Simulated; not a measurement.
## GePd under uniaxial strain: field gradients at the nuclei

Cell: a structure deposited in the COD whose atoms were relaxed with PBE, the cell held.

```
CELL_PARAMETERS angstrom
5.78200 0.00000 0.00000
0.00000 3.48100 0.00000
0.00000 0.00000 6.25900
ATOMIC_POSITIONS crystal
Ge 0.81708 0.75000 0.57542
Ge 0.18292 0.25000 0.42458
Ge 0.68292 0.25000 0.07542
Ge 0.31708 0.75000 0.92458
Pd 0.99349 0.75000 0.18856
Pd 0.00651 0.25000 0.81144
Pd 0.50651 0.25000 0.68856
Pd 0.49349 0.75000 0.31144
```

Atom numbers follow the list; atoms alike are taken as one site, whose name carries the number of the first.

Computed with an electronic-structure code: DFT, PBE, plane waves and PAW, scalar-relativistic, 420 eV cutoff, Γ-centred 8×13×8 k-points, Fermi–Dirac smearing 0.05 eV.

The cell is stretched along z (the third Cartesian axis of the run's cell), x and y held, and the ions relax again each time.

```
strain along z (%)  Ge: V along z (10²¹ V/m²)  Pd: V along z (10²¹ V/m²)
                -3                      -0.93                      -2.69
                -2                          ?                          ?
                -1                      -0.94                      -2.07
                 0                      -0.91                      -1.76
                +1                      -0.85                      -1.45
                +2                      -0.79                      -1.16
                +3                      -0.83                      -0.88
```

Problem. Estimate the row at -2 % from the others.

Solution. Ge: -0.91; Pd: -2.37. Worked for Ge: a straight line through the other 6 rows has a slope of 0.024 × 10²¹ V/m² per per cent of strain and gives -0.93 at -2 %, against -0.91 from the run; the rows don't lie on one smooth curve, and relaxations that stop at forces of about 0.02 eV/Å can cause such scatter. Worked for Pd: a straight line through the other 6 rows has a slope of 0.302 × 10²¹ V/m² per per cent of strain and gives -2.37 at -2 %, against -2.37 from the run, so the response is nearly linear here.

At this cell the PBE pressure is 7 GPa, so with PBE the cell would grow if it were relaxed. With no gap above 0.1 eV, as in a metal, the gradients can converge slowly in k. Without spin–orbit coupling (the program notes it for Pd) the gradients can shift by some per cent, and by up to a factor of two, as the program warns. With these PAW files V_zz is typically within 2 to 3 % of all-electron values, but misses above 10 % occur on Pd.

Time and hardware: 7 timed runs behind this (inputs of 8 atoms) needed 2 to 5 min of wall time each (median 3.1 min), on one thread of Intel Xeon Platinum 8488C (Sapphire Rapids). Launch command: `dft run input.yaml --threads 1 --pin off --max-ram 3072MiB --backend cpu --events-out ev --progress --plain --runs-dir out`. The hosts were shared, so the times are rough. The program was a development build.
